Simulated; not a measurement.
# Zr5TaSi6O24: frames of a relaxation, Ta_Zr, charge +1, atoms relaxed at the host's cell

Level of theory: PBE, no spin polarisation, scalar-relativistic; plane waves to 420 eV (PAW set soft_2), k-mesh 2×2×2.

Positions in Å and forces in eV/Å; free energies count from the last frame, uniform background for the charge.

```
36
Lattice="0.000 6.678 0.000 6.678 0.000 0.000 -3.339 -3.339 -9.035" Properties=species:S:1:pos:R:3:forces:R:3 pbc="T T T" step=1 dE=0.261eV
Ta    0.000    0.000    0.000    0.000    0.000    0.000
Zr    3.339    3.339   -3.011    0.000    0.000   -0.320
Zr    0.000    0.000   -6.024    0.000    0.000    0.320
Zr    0.000    3.339   -4.518    0.000    0.000    0.000
Zr    3.339    0.000   -7.558    0.000    0.000    1.168
Zr    3.339    0.000   -1.477    0.000    0.000   -1.168
Si    0.000    0.000   -2.990    0.000    0.000   -1.064
Si    3.339    3.339   -6.045    0.000    0.000    1.064
Si    0.000    0.000   -9.035    0.000    0.000    0.000
Si    3.339    0.000   -4.518    0.000    0.000    0.000
Si    0.000    3.339   -7.527    0.000    0.000    1.633
Si    0.000    3.339   -1.508    0.000    0.000   -1.633
O     3.339    2.136   -7.169    0.000    0.300   -0.935
O     3.339    2.115   -1.088    0.000   -0.315    0.142
O     0.000   -1.225   -4.076    0.000    0.059    0.177
O     4.563    0.000   -5.608   -0.066    0.000   -0.237
O     1.227    3.339   -8.612    1.412    0.000   -0.499
O     1.227    3.339   -2.600   -0.117    0.000    0.413
O     2.114    0.000   -5.608    0.066    0.000   -0.237
O    -1.227    3.339   -8.612   -1.412    0.000   -0.499
O     5.451    3.339   -2.600    0.117    0.000    0.413
O     0.000    1.225   -4.076    0.000   -0.059    0.177
O     3.339   -2.136   -7.169    0.000   -0.300   -0.935
O     3.339    4.562   -1.088    0.000    0.315    0.142
O     2.114    3.339   -4.959    0.059    0.000   -0.177
O    -1.224    0.000   -7.947   -0.315    0.000   -0.142
O     5.475    0.000   -1.866    0.300    0.000    0.935
O     3.339    1.225   -3.427    0.000   -0.066    0.237
O     0.000   -2.112   -6.435    0.000   -0.117   -0.413
O     0.000    4.566   -0.423    0.000    1.412    0.499
O     3.339   -1.225   -3.427    0.000    0.066    0.237
O     0.000    2.112   -6.435    0.000    0.117   -0.413
O     0.000    2.112   -0.423    0.000   -1.412    0.499
O     1.202    0.000   -1.866   -0.300    0.000    0.935
O     4.564    3.339   -4.959   -0.059    0.000   -0.177
O     1.224    0.000   -7.947    0.315    0.000   -0.142
```

```
36
Lattice="0.000 6.678 0.000 6.678 0.000 0.000 -3.339 -3.339 -9.035" Properties=species:S:1:pos:R:3:forces:R:3 pbc="T T T" step=2 dE=0.047eV
Ta    0.000    0.000    0.000    0.000    0.000    0.000
Zr    3.339    3.339   -3.026    0.000    0.000    0.245
Zr    0.000    0.000   -6.009    0.000    0.000   -0.245
Zr    0.000    3.339   -4.518    0.000    0.000    0.000
Zr    3.339    0.000   -7.516    0.000    0.000   -0.014
Zr    3.339    0.000   -1.519    0.000    0.000    0.014
Si    0.000    0.000   -2.973    0.000    0.000   -0.563
Si    3.339    3.339   -6.062    0.000    0.000    0.563
Si    0.000    0.000   -9.035    0.000    0.000    0.000
Si    3.339    0.000   -4.518    0.000    0.000    0.000
Si    0.000    3.339   -7.543    0.000    0.000    0.744
Si    0.000    3.339   -1.493    0.000    0.000   -0.744
O     3.339    2.152   -7.209    0.000    0.059   -0.163
O     3.339    2.108   -1.085    0.000   -0.190   -0.034
O     0.000   -1.228   -4.055    0.000    0.026   -0.051
O     4.563    0.000   -5.609   -0.142    0.000   -0.040
O     1.248    3.339   -8.626    0.509    0.000   -0.103
O     1.227    3.339   -2.580    0.113    0.000    0.021
O     2.115    0.000   -5.609    0.142    0.000   -0.040
O    -1.248    3.339   -8.626   -0.509    0.000   -0.103
O     5.451    3.339   -2.580   -0.113    0.000    0.021
O     0.000    1.228   -4.055    0.000   -0.026   -0.051
O     3.339   -2.152   -7.209    0.000   -0.059   -0.163
O     3.339    4.569   -1.085    0.000    0.190   -0.034
O     2.111    3.339   -4.981    0.026    0.000    0.051
O    -1.230    0.000   -7.950   -0.190    0.000    0.034
O     5.491    0.000   -1.826    0.059    0.000    0.163
O     3.339    1.224   -3.426    0.000   -0.142    0.040
O     0.000   -2.112   -6.455    0.000    0.113   -0.021
O     0.000    4.586   -0.409    0.000    0.509    0.103
O     3.339   -1.224   -3.426    0.000    0.142    0.040
O     0.000    2.112   -6.455    0.000   -0.113   -0.021
O     0.000    2.091   -0.409    0.000   -0.509    0.103
O     1.186    0.000   -1.826   -0.059    0.000    0.163
O     4.566    3.339   -4.981   -0.026    0.000    0.051
O     1.230    0.000   -7.950    0.190    0.000    0.034
```

```
36
Lattice="0.000 6.678 0.000 6.678 0.000 0.000 -3.339 -3.339 -9.035" Properties=species:S:1:pos:R:3:forces:R:3 pbc="T T T" step=5 dE=0.000eV
Ta    0.000    0.000    0.000    0.000    0.000    0.000
Zr    3.339    3.339   -3.008    0.000    0.000    0.004
Zr    0.000    0.000   -6.027    0.000    0.000   -0.004
Zr    0.000    3.339   -4.518    0.000    0.000    0.000
Zr    3.339    0.000   -7.519    0.000    0.000   -0.005
Zr    3.339    0.000   -1.516    0.000    0.000    0.005
Si    0.000    0.000   -2.993    0.000    0.000    0.014
Si    3.339    3.339   -6.042    0.000    0.000   -0.014
Si    0.000    0.000   -9.035    0.000    0.000    0.000
Si    3.339    0.000   -4.518    0.000    0.000    0.000
Si    0.000    3.339   -7.527    0.000    0.000    0.012
Si    0.000    3.339   -1.508    0.000    0.000   -0.012
O     3.339    2.156   -7.204    0.000   -0.003    0.003
O     3.339    2.102   -1.079    0.000   -0.004    0.000
O     0.000   -1.227   -4.072    0.000   -0.006   -0.003
O     4.557    0.000   -5.617   -0.002    0.000    0.007
O     1.264    3.339   -8.612    0.002    0.000   -0.004
O     1.233    3.339   -2.582   -0.001    0.000    0.000
O     2.121    0.000   -5.617    0.002    0.000    0.007
O    -1.264    3.339   -8.612   -0.002    0.000   -0.004
O     5.445    3.339   -2.582    0.001    0.000    0.000
O     0.000    1.227   -4.072    0.000    0.006   -0.003
O     3.339   -2.156   -7.204    0.000    0.003    0.003
O     3.339    4.575   -1.079    0.000    0.004    0.000
O     2.112    3.339   -4.964   -0.006    0.000    0.003
O    -1.236    0.000   -7.956   -0.004    0.000    0.000
O     5.494    0.000   -1.831   -0.003    0.000   -0.003
O     3.339    1.218   -3.418    0.000   -0.002   -0.007
O     0.000   -2.106   -6.453    0.000   -0.001    0.000
O     0.000    4.602   -0.423    0.000    0.002    0.004
O     3.339   -1.218   -3.418    0.000    0.002   -0.007
O     0.000    2.106   -6.453    0.000    0.001    0.000
O     0.000    2.075   -0.423    0.000   -0.002    0.004
O     1.183    0.000   -1.831    0.003    0.000   -0.003
O     4.566    3.339   -4.964    0.006    0.000    0.003
O     1.236    0.000   -7.956    0.004    0.000    0.000
```

Timing: 5 timed runs behind this needed 3.6 to 67 s of wall time each (median 17 s), on 8 threads of Arm Neoverse V1. For example: PBE single point (36 atoms), 3.6 s; PBE relaxation (36 atoms), 17 s; PBE cell relaxation (12 atoms), 20 s; PBE phonon run, 67 s. Launch command: `dft run input.yaml --threads 8 --pin off --max-ram 16384MiB --backend cpu --events-out ev --progress --plain --runs-dir out`. This isn't a like-for-like benchmark. The machines were shared with other jobs. The program was a development build.
